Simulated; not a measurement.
**BePd under pressure: fit and missing row**

BePd, Pm-3m, a = 2.829 Å. The structure is a COD entry; whether it is the stable form wasn't checked. The program: PBE, PAW, 420 eV, Γ-centred 14×14×14 mesh on 2 atoms, Gaussian smearing 0.10 eV; no spin polarisation. Cell and atoms are relaxed at each pressure, and no other structure is tried, so the rows at high pressure may lie past a change of phase.

| V (Å³/atom) | P (GPa) |
| --- | --- |
| 9.151 | 60.00 |
| 9.951 | 30.00 |
| 10.520 | 15.00 |
| ? | 7.95 |
| 11.131 | 2.99 |
| 11.318 | -0.02 |
| 11.522 | -3.00 |

Q: Take V0 = 11.318 Å³/atom, count pressures from its P0 = -0.02 GPa, fit the third-order Birch–Murnaghan form to the other rows, and predict the missing volume.

A: With the Eulerian strain f = ½[(V0/V)^(2/3) − 1] and y = (P − P0)/[3f(1 + 2f)^(5/2)], the form is the line y = B0 + 1.5 B0 (B0′ − 4) f. Rows (f, y): 0.07611, 184.5; 0.04480, 180.2; 0.02498, 177.4; 0.00558, 174.9; -0.00592, 172.9. Means f = 0.02911, y = 177.98; Σ(Δf)² = 0.004253, ΣΔfΔy = 0.5941; the slope is their ratio. y = 173.9 + 139.7 f GPa, so B0 = 173.9 GPa and B0′ = 4 + 2 × (139.7)/(3 × 173.9) = 4.54. P = 7.95 GPa is met at f = 0.01409 (y = 175.87), so V = V0 (1 + 2f)^(−3/2) = 10.856 Å³/atom. The run gave 10.855 Å³/atom, so the fit is 0.001 Å³/atom too high, a small miss on the scale of the series.

The mesh isn't the same in all rows (14×14×14, 16×16×16).

Timing: 7 of the runs behind this (inputs of 2 atoms) needed 5.2 to 9.3 s of wall time each (median 7.2 s), on one thread of Arm Neoverse V1 (where recorded). For example: PBE cell relaxation, 9.3 s. Launch command of the longest: `dft run input.yaml --threads 1 --pin off --max-ram 2560MiB --backend cpu --events-out ev --progress --plain --runs-dir out`. Some hosts were shared, and the program was a development build.
